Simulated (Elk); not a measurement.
Files that Elk wrote for YAl$_{3}$, in atomic units. Computed with DFT, PBE, all-electron APW+lo, Dirac cores, scalar-relativistic bands in Elk 11.2.3 with local patches.

```
CELL_PARAMETERS angstrom
4.24003 0.00000 0.00000
0.00000 4.24003 0.00000
0.00000 0.00000 4.24003
ATOMIC_POSITIONS crystal
Y 0.00000 0.00000 0.00000
Al 0.00000 0.50000 0.50000
Al 0.50000 0.50000 0.00000
Al 0.50000 0.00000 0.50000
```

The cell is the one relaxed in the Materials Project (mp-11231), not relaxed further here; entries there can be hypothetical.

Sampling and basis: a Γ-centred 8×8×8 k mesh, Fermi–Dirac smearing of 0.0816 eV, R·Kmax = 8 on the mean sphere radius, lmax = 10, no spin polarisation; Elk's stock basis has no local orbital for empty d or f shells, so empty levels can lie too high; no run of a second program bears this one out, and levels, gaps and moments can depend on Elk's basis and start.

EFG.OUT

```
(electric field gradient tensor is in Cartesian coordinates)
Species :    1 (Y), atom :    1
 EFG tensor :
 -0.6744064016E-16 -0.1297321138E-16  0.3902552020E-16
 -0.1297321138E-16  0.5527086458E-17  0.3873132496E-17
  0.3902552020E-16  0.3873132496E-17  0.6191355370E-16
 trace :   0.1207943261E-29
 eigenvalues :
 -0.8043408250E-16  0.7657806687E-17  0.7277627582E-16
Species :    2 (Al), atom :    1
 EFG tensor :
 -0.2364107495     -0.1329913045E-16 -0.1457272318E-16
 -0.1329913045E-16  0.1182053747     -0.6916878368E-18
 -0.1457272318E-16 -0.6916878368E-18  0.1182053747    
 trace :   0.2248201625E-14
 eigenvalues :
 -0.2364107495      0.1182053747      0.1182053747    
Species :    2 (Al), atom :    2
 EFG tensor :
  0.1182053747      0.1687400539E-17 -0.4950560932E-17
  0.1687400539E-17  0.1182053747      0.6426372868E-16
 -0.4950560932E-17  0.6426372868E-16 -0.2364107495    
 trace :   0.1249000903E-14
 eigenvalues :
 -0.2364107495      0.1182053747      0.1182053747    
Species :    2 (Al), atom :    3
 EFG tensor :
  0.1182053747      0.6583939677E-16  0.1036797746E-16
  0.6583939677E-16 -0.2364107495     -0.2034652195E-17
  0.1036797746E-16 -0.2034652195E-17  0.1182053747    
 trace :  -0.2553512957E-14
 eigenvalues :
 -0.2364107495      0.1182053747      0.1182053747
```

EVALCORE.OUT

```
Species :    1 (Y), atom :    1
 n =  1, l =  0, k =  1 :   -619.0942802    
 n =  2, l =  0, k =  1 :   -84.37871904    
 n =  2, l =  1, k =  1 :   -76.97696660    
 n =  2, l =  1, k =  2 :   -74.15630386    
 n =  3, l =  0, k =  1 :   -13.03546421    
 n =  3, l =  1, k =  1 :   -10.31304912    
 n =  3, l =  1, k =  2 :   -9.872201619    
 n =  3, l =  2, k =  2 :   -5.083219815    
 n =  3, l =  2, k =  3 :   -5.004400827    
Species :    2 (Al), atom :    1
 n =  1, l =  0, k =  1 :   -55.06538878    
 n =  2, l =  0, k =  1 :   -3.514499470    
Species :    2 (Al), atom :    2
 n =  1, l =  0, k =  1 :   -55.06538878    
 n =  2, l =  0, k =  1 :   -3.514499470    
Species :    2 (Al), atom :    3
 n =  1, l =  0, k =  1 :   -55.06538878    
 n =  2, l =  0, k =  1 :   -3.514499470
```

LINENGY.OUT

```
Species : 1 (Y), atom : 1
 APW functions :
  l = 0, energy derivative = 0 :   0.1500000000    
  l = 1, energy derivative = 0 :   0.1500000000    
  l = 2, energy derivative = 0 :   0.1500000000    
  l = 3, energy derivative = 0 :   0.1500000000    
  l = 4, energy derivative = 0 :   0.1500000000    
  l = 5, energy derivative = 0 :   0.1500000000    
  l = 6, energy derivative = 0 :   0.1500000000    
  l = 7, energy derivative = 0 :   0.1500000000    
  l = 8, energy derivative = 0 :   0.1500000000    
  l = 9, energy derivative = 0 :   0.1500000000    
  l = 10, energy derivative = 0 :   0.1500000000    
 local-orbital functions :
  l.o. = 1, l = 0, energy derivative = 0 :   0.1500000000    
  l.o. = 1, l = 0, energy derivative = 1 :   0.1500000000    
  l.o. = 2, l = 1, energy derivative = 0 :   0.1500000000    
  l.o. = 2, l = 1, energy derivative = 1 :   0.1500000000    
  l.o. = 3, l = 2, energy derivative = 0 :   0.1500000000    
  l.o. = 3, l = 2, energy derivative = 1 :   0.1500000000    
  l.o. = 4, l = 0, energy derivative = 0 :   0.1500000000    
  l.o. = 4, l = 0, energy derivative = 0 :   -1.251378190    
  l.o. = 5, l = 1, energy derivative = 0 :   0.1500000000    
  l.o. = 5, l = 1, energy derivative = 0 :  -0.5051549176    
Species : 2 (Al), atom : 1
 APW functions :
  l = 0, energy derivative = 0 :   0.1500000000    
  l = 1, energy derivative = 0 :   0.1500000000    
  l = 2, energy derivative = 0 :   0.1500000000    
  l = 3, energy derivative = 0 :   0.1500000000    
  l = 4, energy derivative = 0 :   0.1500000000    
  l = 5, energy derivative = 0 :   0.1500000000    
  l = 6, energy derivative = 0 :   0.1500000000    
  l = 7, energy derivative = 0 :   0.1500000000    
  l = 8, energy derivative = 0 :   0.1500000000    
  l = 9, energy derivative = 0 :   0.1500000000    
  l = 10, energy derivative = 0 :   0.1500000000    
 local-orbital functions :
  l.o. = 1, l = 0, energy derivative = 0 :   0.1500000000    
  l.o. = 1, l = 0, energy derivative = 1 :   0.1500000000    
  l.o. = 2, l = 1, energy derivative = 0 :   0.1500000000    
  l.o. = 2, l = 1, energy derivative = 1 :   0.1500000000    
  l.o. = 3, l = 1, energy derivative = 0 :   0.1500000000    
  l.o. = 3, l = 1, energy derivative = 0 :   -2.098279657    
  l.o. = 4, l = 1, energy derivative = 0 :   0.1500000000    
  l.o. = 4, l = 1, energy derivative = 1 :   0.1500000000    
  l.o. = 4, l = 1, energy derivative = 2 :   0.1500000000    
Species : 2 (Al), atom : 2
 APW functions :
  l = 0, energy derivative = 0 :   0.1500000000    
  l = 1, energy derivative = 0 :   0.1500000000    
  l = 2, energy derivative = 0 :   0.1500000000    
  l = 3, energy derivative = 0 :   0.1500000000    
  l = 4, energy derivative = 0 :   0.1500000000    
  l = 5, energy derivative = 0 :   0.1500000000    
  l = 6, energy derivative = 0 :   0.1500000000    
  l = 7, energy derivative = 0 :   0.1500000000    
  l = 8, energy derivative = 0 :   0.1500000000    
  l = 9, energy derivative = 0 :   0.1500000000    
  l = 10, energy derivative = 0 :   0.1500000000    
 local-orbital functions :
  l.o. = 1, l = 0, energy derivative = 0 :   0.1500000000    
  l.o. = 1, l = 0, energy derivative = 1 :   0.1500000000    
  l.o. = 2, l = 1, energy derivative = 0 :   0.1500000000    
  l.o. = 2, l = 1, energy derivative = 1 :   0.1500000000    
  l.o. = 3, l = 1, energy derivative = 0 :   0.1500000000    
  l.o. = 3, l = 1, energy derivative = 0 :   -2.098279657    
  l.o. = 4, l = 1, energy derivative = 0 :   0.1500000000    
  l.o. = 4, l = 1, energy derivative = 1 :   0.1500000000    
  l.o. = 4, l = 1, energy derivative = 2 :   0.1500000000    
Species : 2 (Al), atom : 3
 APW functions :
  l = 0, energy derivative = 0 :   0.1500000000    
  l = 1, energy derivative = 0 :   0.1500000000    
  l = 2, energy derivative = 0 :   0.1500000000    
  l = 3, energy derivative = 0 :   0.1500000000    
  l = 4, energy derivative = 0 :   0.1500000000    
  l = 5, energy derivative = 0 :   0.1500000000    
  l = 6, energy derivative = 0 :   0.1500000000    
  l = 7, energy derivative = 0 :   0.1500000000    
  l = 8, energy derivative = 0 :   0.1500000000    
  l = 9, energy derivative = 0 :   0.1500000000    
  l = 10, energy derivative = 0 :   0.1500000000    
 local-orbital functions :
  l.o. = 1, l = 0, energy derivative = 0 :   0.1500000000    
  l.o. = 1, l = 0, energy derivative = 1 :   0.1500000000    
  l.o. = 2, l = 1, energy derivative = 0 :   0.1500000000    
  l.o. = 2, l = 1, energy derivative = 1 :   0.1500000000    
  l.o. = 3, l = 1, energy derivative = 0 :   0.1500000000    
  l.o. = 3, l = 1, energy derivative = 0 :   -2.098279657    
  l.o. = 4, l = 1, energy derivative = 0 :   0.1500000000    
  l.o. = 4, l = 1, energy derivative = 1 :   0.1500000000    
  l.o. = 4, l = 1, energy derivative = 2 :   0.1500000000
```

Question: The reference level, the Fermi level, lies at 0.28107 Ha. How far below it, in eV, is the 1s level of the first atom?

Answer: 16854.1 eV.

Time and hardware: the Elk run behind this (4 atoms in its input) took 3.1 min of wall time on one thread (processor not recorded). Launch command: `OMP_NUM_THREADS=1 elk`.
